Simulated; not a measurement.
Level of theory: DFT PBE, scalar-relativistic, plane waves, PAW. Settings: cutoff 420 eV, Γ-centred meshes spaced at most about 0.3 Å⁻¹, and about 0.25 Å⁻¹ or finer for metals (2π included), Gaussian smearing. Spin is collinear in cells that carry moments; the others ran without spin or lost their moments.

These are static total energies at zero pressure.

Question: Order these relaxed structures of Cr₂B₃ by energy, lowest first, with the energy over the lowest of them.
1.
(no moments)
Space group Cmcm (No. 63). a = 2.934 Å, b = 18.147 Å, c = 2.945 Å, α = 90.00°, β = 90.00°, γ = 90.00°
```
atom  site  symmetry       x       y       z
  Cr    4c       m2m  0.0000  0.5718  0.7500
  Cr    4c       m2m  0.5000  0.7973  0.7500
   B    4c       m2m  0.0000  0.9764  0.7500
   B    4c       m2m  0.0000  0.8811  0.7500
   B    4c       m2m  0.5000  0.6727  0.7500
```

2.
(parallel moments up to 0.6 μB, with smaller opposite ones on Cr)
Space group P4mm (No. 99). a = 2.808 Å, b = 2.808 Å, c = 5.664 Å, α = 90.00°, β = 90.00°, γ = 90.00°
| atom | site | symmetry | x | y | z |
| --- | --- | --- | --- | --- | --- |
| Cr | 1a | 4mm | 0.0000 | 0.0000 | 0.6362 |
| B | 1b | 4mm | 0.5000 | 0.5000 | 0.1286 |
| B | 2c | 2mm. | 0.5000 | 0.0000 | 0.9300 |
| Cr | 1a | 4mm | 0.0000 | 0.0000 | 0.2694 |

Answer: 1 (0 meV/atom), 2 (784 meV/atom). Counting B atoms around Cr (those within 1.25 times the shortest such distance or 1.15 times the sum of covalent radii, 1.27 where that leaves under three; a plus sign parts nearer from farther groups; a slash parts the counts of unlike sites): cell 1 has Cr 7/12; cell 2 has Cr 4/4+4. Cell 1 holds B–B chains (shortest 1.70 Å); cell 2 holds B–B nets (shortest 1.80 Å). Origin: cell 1, reached from a cell as deposited in COD, among other starts; cell 2, invented. Shaken at random and relaxed again, cell 1 came back.

A magnetic state wasn't ruled out in cells without spin, among them Cmcm. The magnetic state reached may not be the lowest. Cells without such a test can be saddle points. Some types were kept out of the candidates beforehand, so the set may lack a known form.
